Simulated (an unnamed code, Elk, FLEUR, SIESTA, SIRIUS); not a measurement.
## One calculation of Si, 5 ways

```xyz
4
Lattice="3.8313 0.0000 0.0000 -1.9157 3.3180 0.0000 0.0000 0.0000 6.3326" Properties=species:S:1:pos:R:3 pbc="T T T"
Si    1.9157    1.1060    5.9336
Si    0.0000    2.2120    2.7673
Si    1.9157    1.1060    3.5653
Si    0.0000    2.2120    0.3990
```

This isn't the form of Si at room conditions, which is diamond.

Alike in all runs: task band structure; functional LDA; k mesh 8 × 8 × 4; occupations fermi-dirac, width 0.05 eV; no spin polarisation; no spin-orbit coupling. LDA stands for any of its common fits. Pressure is positive in compression and, in plane waves, holds the error of the finite cutoff. Gaps are the smaller of the mesh's and the band path's.

```tsv
program and potentials	plane-wave cutoff (eV)	notes	band gap (eV)	pressure (GPa)
Elk, all-electron APW+lo	-	-	0.32	-
FLEUR, all-electron, FLAPW	-	-	0.32	-
SIRIUS, all-electron FP-LAPW, apw+lo standard	-	-	0.32	-
unnamed code, all-electron LAPW, scalar-relativistic	-	-	?	?
SIESTA, files PseudoDojo sr-lda-0.4.1-standard, DZP (energy shift 0.003 Ry)	-	atomic basis	0.36	-1.04
```

Task: Estimate from the other rows what the run with the unnamed code, all-electron LAPW, scalar-relativistic gave.

Result: Band gap 0.32 eV; pressure -2.08 GPa. The other rows, which needn't bracket it: band gap 0.32 to 0.36; pressure -1.04.

The unnamed code was a development build.
